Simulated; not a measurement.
# ScIn3: further runs on the relaxed cell

One table from this session's results is given with a row withheld; the runs are named, their logs left out.

Method: DFT r2SCAN, scalar-relativistic, plane waves, PAW.

1 further run of the same task is left out (set aside as unsound or not needed).

**The starting structure**

Symmetry: Pm-3m, No. 221, cubic system. Conventional cell: a = 4.493 Å, b = 4.493 Å, c = 4.493 Å, α = 90.00°, β = 90.00°, γ = 90.00°. Around Sc (site symmetry m-3m) lie 12 In at 3.18 Å. In (site symmetry 4/mmm) is surrounded by 4 Sc at 3.18 Å and 8 In at 3.18 Å.

Coordinates:

```cif
data_structure
_symmetry_space_group_name_H-M 'P 1'
_symmetry_Int_Tables_number 1
_cell_length_a 4.4926
_cell_length_b 4.4926
_cell_length_c 4.4926
_cell_angle_alpha 90.000
_cell_angle_beta 90.000
_cell_angle_gamma 90.000
_cell_volume 90.67
loop_
_atom_site_label
_atom_site_type_symbol
_atom_site_fract_x
_atom_site_fract_y
_atom_site_fract_z
_atom_site_occupancy
Sc1 Sc 0.00000 0.00000 0.00000 1
In1 In 0.00000 0.50000 0.50000 1
In2 In 0.50000 0.00000 0.50000 1
In3 In 0.50000 0.50000 0.00000 1
```

This cell was relaxed beforehand with the same method: volume 22.67 Å³/atom, gap on the mesh none (metal).

The first run:

File input.yaml:

```yaml
crystal:
  lattice:
    - [4.4925732473, 0.0, 0.0]
    - [0.0, 4.4925732473, 0.0]
    - [0.0, 0.0, 4.4925732473]
  atoms:
    - { symbol: Sc, position: [0.0, 0.0, 0.0] }
    - { symbol: In, position: [0.0, 0.5, 0.5] }
    - { symbol: In, position: [0.5, 0.0, 0.5] }
    - { symbol: In, position: [0.5, 0.5, 0.0] }
basis:
  ecutwfc: 500
kpoints:
  mp_grid: { grid: [10, 10, 10] }
  band_path:
    path:
      - [[0.0, 0.0, 0.0], [0.0, 0.5, 0.0], [0.5, 0.5, 0.0], [0.0, 0.0, 0.0], [0.5, 0.5, 0.5], [0.0, 0.5, 0.0]]
      - [[0.5, 0.5, 0.5], [0.5, 0.5, 0.0]]
    npoints: 14
hamiltonian:
  xc: r2scan
scf:
  occupations: { method: gaussian, width: 0.1 }
  n_extra_bands: 10
output:
  forces: true
  stress: true
  eigenvalues: true
  populations: true
  dos: { projected: true, de: 0.02, nscf_kmesh: { grid: [15, 15, 15] } }
  bader: true
```

Command:

```bash
$ dft run input.yaml --threads 1 --pin off --max-ram 2560MiB --backend cpu --events-out ev --progress --plain --runs-dir out
```

Steps of the session up to this table: Static run: bands, density of states and charges; The cell as listed, for comparison; Point at V/V0 = 0.97; Volume × 1.03; Point at V/V0 = 0.94; Point at V/V0 = 1.06; Volume × 0.91; Point at V/V0 = 1.10; Volume × 0.88.

One of the session's tables, all rows but one given; the rest of the session is left out.

It belongs to the step «Fit of the equation of state». 

```
volume (Å³/atom)  energy above the lowest point (meV/atom)  pressure (GPa)
          19.948                                      82.7           10.96
          20.628                                      43.9            7.49
          21.309                                         ?               ?
          21.989                                       4.2            2.10
          22.669                                       0.0           -0.03
          23.349                                       4.2           -1.83
          24.029                                      15.3           -3.34
          24.936                                      39.1           -4.99
```

Q: Estimate the row for volume (Å³/atom) = 21.309 from the others.

Worked estimate for «energy above the lowest point (meV/atom)». A straight line through the neighbours (20.628, 43.9) and (21.989, 4.2) gives 43.9 + (4.2 − 43.9) × (21.309 − 20.628) / (21.989 − 20.628) = 24.0; a parabola fitted to 4 rows on both sides gives 18.3.

The run gave: energy above the lowest point (meV/atom): 18.4; pressure (GPa): 4.59. In «energy above the lowest point (meV/atom)» the line misses by +5.6 and the parabola by -0.1.

Wall times with 4 atoms in the input, where recorded: r2SCAN single point (9 runs), 14 to 65 s each; r2SCAN cell relaxation, 80 s. They ran on one thread of Arm Neoverse V2. This isn't a like-for-like benchmark. The hosts were shared, and the program was a development build.
